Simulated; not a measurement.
The system is NiI2.

```xyz
3
Lattice="1.9460 1.1235 6.5447 -1.9460 1.1235 6.5447 0.0000 -2.2470 6.5447" Properties=species:S:1:pos:R:3 pbc="T T T"
I     0.0000    0.0000   14.7255
I     0.0000    0.0000    4.9085
Ni    0.0000    0.0000    0.0000
```

Base run:

```yaml
Program: an electronic-structure code
Functional: PBEsol
Potentials_or_basis: all-electron LAPW, scalar-relativistic
Cutoff: 224 eV (chosen from the basis error)
Basis_error_allowed: 0.002 eV/atom
k_mesh: 8 × 8 × 8
Occupations: fermi-dirac, width 0.05 eV
Spin: collinear spin, ferromagnetic start
Starting_moments: "[0.0, 0.0, 1.0] μB"
```

Its results: band gap on the k mesh none (metal or under the smearing width); pressure -3.4 GPa; net moment 1.92 μB per cell; site moments I +0.26; Ni +1.24 μB; largest force 1.023 eV/Å.

**Question.** The run is repeated on the same cell with these changes: functional from PBEsol to r2SCAN. What comes out?

**Answer.** Band gap on the k mesh 0.81 eV, indirect (least direct gap 1.23 eV); pressure 0.2 GPa; net moment 2.00 μB per cell; site moments I +0.22; Ni +1.44 μB; largest force 0.759 eV/Å.

r2SCAN gives the wider gap, since meta-GGAs in the generalised Kohn-Sham scheme recover part of the derivative discontinuity.

Caveats: spin-orbit coupling is left out, which moves the levels of the heavy elements; semilocal functionals often make such compounds metallic where correlation or magnetic order opens a gap, which also shifts bond lengths (some runs); forces of over 1 eV/Å show positions far from the minimum, so gaps and moduli don't describe the material at rest (some runs).

A k mesh can miss the band edges.

Wall time of the runs with 3 atoms in the input: PBEsol band structure, 59 s; r2SCAN band structure, 76 s. They ran on 4 threads of Intel Xeon at 2.5 GHz (Skylake/Cascade Lake). Launch command: `dft run input.yaml --threads 4 --pin off --max-ram 12288MiB --backend cpu --events-out ev --progress --plain --runs-dir out`. This isn't a like-for-like benchmark. The hosts were shared, so the times are rough. The program was a development build.
